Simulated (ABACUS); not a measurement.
CdTe:

```
Te Cd
1.0
     0.00000    3.20500    3.20500
     3.20500    0.00000    3.20500
     3.20500    3.20500    0.00000
Te Cd
1 1
Direct
  0.25000 0.25000 0.25000
  0.00000 0.00000 0.00000
```

* Program: ABACUS 3.10.1
* Task: relaxation of cell and atoms
* Functional: rPW86PBE
* Potentials or basis: GBRV ultrasoft 1.5 PBE
* Cutoff: 544 eV
* Density cutoff: 4354 eV
* Basis: plane waves
* k mesh: 6 × 6 × 6
* Occupations: fermi-dirac, width 0.05 eV
* Spin: no spin polarisation

At the start: pressure 6.7 GPa; volume 32.92 Å³/atom.

**Question.** Where does the relaxation end?

**Answer.** Over 4 steps the energy falls by 96.4 meV/atom and the volume is 37.93 Å³/atom (+15.2 %); space group F-43m (No. 216, to 0.05 Å).

The path:
| step | energy change (eV) | largest force (eV/Å) | pressure (GPa) | volume (Å³) |
| --- | --- | --- | --- | --- |
| 1 | 0.0000 | 0.0000 | 6.69 | 65.84 |
| 2 | -0.0726 | 0.0000 | 4.96 | 67.81 |
| 3 | -0.1887 | 0.0000 | 0.69 | 74.58 |
| 4 | -0.1928 | 0.0000 | 0.10 | 75.87 |

Final structure:
```
Te Cd
1.0
     0.00000    3.36001    3.36001
     3.36001    0.00000    3.36001
     3.36001    3.36001    0.00000
Te Cd
1 1
Direct
  0.25000 0.25000 0.25000
  0.00000 0.00000 0.00000
```

Caveat: the volume moved by over 15 %; the potentials were made for another functional, which shifts forces and pressure; the volume moved by +15 % from the deposited cell, more than functionals usually miss.

The rPW86PBE cell relaxation behind this (2 atoms in its input) took 41 s (wall time) on 4 MPI ranks of AMD EPYC 9R45 (Zen 5). The host was shared with other jobs, which can slow a run.
